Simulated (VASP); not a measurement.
Crystal: RbH.

```xyz
2
Lattice="0.0000 3.0185 3.0185 3.0185 0.0000 3.0185 3.0185 3.0185 0.0000" Properties=species:S:1:pos:R:3 pbc="T T T"
Rb    0.0000    0.0000    0.0000
H     3.0185    3.0185    3.0185
```

Base run:

```yaml
Program: VASP 6.6.1
Functional: LDA
Potentials_or_basis: VASP PAW LDA potentials, release 64 (Rb_sv, H)
Cutoff: 520 eV
k_mesh: 8 × 8 × 8
Occupations: gaussian, width 0.02 eV
Spin: no spin polarisation
```

Its results: band gap on the k mesh 2.53 eV, direct.

Problem. The run is repeated on the same cell with these changes: functional from LDA to PBEsol; potentials or basis from VASP PAW LDA potentials, release 64 (Rb_sv, H) to VASP PAW PBE potentials, release 64 (Rb_sv, H). What comes out?

Solution. Band gap on the k mesh 2.73 eV, direct.

Wall times with 2 atoms in the input: LDA band structure, 42 s; PBEsol band structure, 45 s. They ran on one MPI rank of Intel Xeon Platinum 8488C (Sapphire Rapids). This isn't a like-for-like benchmark. The hosts were shared with other jobs.
